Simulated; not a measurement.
Li2CaGeO4, space group I-42m, a scan of one input key

With the DFT code, driven from Python.

At the Python prompt:
```pycon
>>> import warnings
>>> import dft
>>> from pymatgen.core import Lattice, Structure
>>> from pymatgen.io.ase import AseAtomsAdaptor
>>> warnings.simplefilter("ignore", dft.DeckWarning)
>>> pmg_structure = Structure(
...     Lattice([(-2.5705, 2.5705, 3.2975), (2.5705, -2.5705, 3.2975), (2.5705, 2.5705, -3.2975)]),
...     ["Li", "Li", "Ca", "Ge", "O", "O", "O", "O"],
...     [
...         (0.75, 0.25, 0.5),
...         (0.25, 0.75, 0.5),
...         (0.5, 0.5, 0.0),
...         (0.0, 0.0, 0.0),
...         (0.348, 0.348, 0.398),
...         (0.652, 0.05, 0.0),
...         (0.95, 0.95, 0.602),
...         (0.05, 0.652, 0.0),
...     ],
... )
>>> crystal = dft.Crystal.from_ase(AseAtomsAdaptor.get_atoms(pmg_structure))
>>> model = (
...     crystal.calculation()
...     .functional("lda")
...     .pseudopotentials("paw")
...     .kpoints(mesh=(5, 5, 5))
...     .occupations("fixed")
...     .band_table()
... )
>>> typed = model.input()
>>> rows = []
>>> for value in [2, 5, 10]:
...     edited = typed.set(dft.key.scf.mixing.ndim, value)
...     r = dft.Session.from_dict(edited).plan().execute().report
...     rows.append((value, r["free_energy_ev"], r["n_iterations"], len(r["eigenvalues_ev"][0]) if "eigenvalues_ev" in r else 0))
...

>>> for row in rows:
...     print("; ".join(f"{name} = {round(v, 4) if isinstance(v, float) else v}" for name, v in zip(["history", "F eV", "iterations", "bands listed"], row)))
...
history = 2; F eV = -8621.4058; iterations = 10; bands listed = 34
history = 5; F eV = -8621.4058; iterations = 7; bands listed = 34
history = 10; F eV = -8621.4058; iterations = 7; bands listed = 34
```

Notes:
- Absolute energies stand on the zero of these potentials, so only differences at equal settings mean something. A total without «per atom» is that of the cell as typed.
- The starting cell is as deposited in a crystallographic database; the results hold for this polymorph, which needn't be the stable one.
- Run time: 6.3 s on 1 thread of AMD EPYC 9R45 96-Core Processor (Zen 5), on a shared host, peak memory 0.49 GiB.

(Lines on the test bed's own set-up are left out of the output.)
